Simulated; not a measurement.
RbCdF3:

```xyz
5
Lattice="4.4250 0.0000 0.0000 0.0000 4.4250 0.0000 0.0000 0.0000 4.4250" Properties=species:S:1:pos:R:3 pbc="T T T"
Cd    2.2125    2.2125    2.2125
Rb    0.0000    0.0000    0.0000
F     2.2125    2.2125    0.0000
F     2.2125    0.0000    2.2125
F     0.0000    2.2125    2.2125
```

The cell comes from a database or a generator and needn't be the stable form of this composition.

| Item | Value |
| --- | --- |
| Program | unnamed code |
| Task | relaxation of cell and atoms |
| Functional | PBE |
| Potentials or basis | built-in PAW |
| Cutoff | 420 eV (not typed: the program's choice for these potentials) |
| k mesh | 5 × 5 × 5 |
| Occupations | fermi-dirac, width 0.05 eV |
| Spin | no spin polarisation |

At the start: volume 17.33 Å³/atom.

Where does the relaxation end?

It ends after 6 steps and the volume is 18.14 Å³/atom (+4.7 %); space group Pm-3m (No. 221, to 0.05 Å).

Step by step:
| step | energy change (eV) | largest force (eV/Å) | volume (Å³) |
| --- | --- | --- | --- |
| 1 | 0.0000 | 0.0000 | 86.64 |
| 2 | -0.0216 | 0.0000 | 90.18 |
| 3 | -0.0213 | 0.0000 | 90.29 |
| 4 | -0.0338 | 0.0000 | 90.29 |
| 5 | -0.0330 | 0.0000 | 90.69 |
| 6 | -0.0344 | 0.0000 | 90.69 |

Final structure:
```
Cd Rb F
1.0
     4.49289    0.00000    0.00000
     0.00000    4.49289    0.00000
     0.00000    0.00000    4.49289
Cd Rb F
1 1 3
Cartesian
  2.2464 2.2464 2.2464
  0.0000 0.0000 0.0000
  2.2464 2.2464 0.0000
  2.2464 0.0000 2.2464
  0.0000 2.2464 2.2464
```

Caveat: the plane-wave basis is chosen anew once the cell has moved, so the energies of steps on either side of that aren't comparable; the pressure holds a Pulay correction of +0.4 GPa for the finite cutoff.

The PBE cell relaxation behind this (5 atoms in its input) took 6.5 s of wall time on 2 threads of Arm Neoverse V1, with a peak memory of 0.35 GiB. Command: `dft run input.yaml --threads 2 --pin off --max-ram 5632MiB --backend cpu --events-out ev --progress --plain --runs-dir out`. The host was shared with other jobs. The program was a development build.
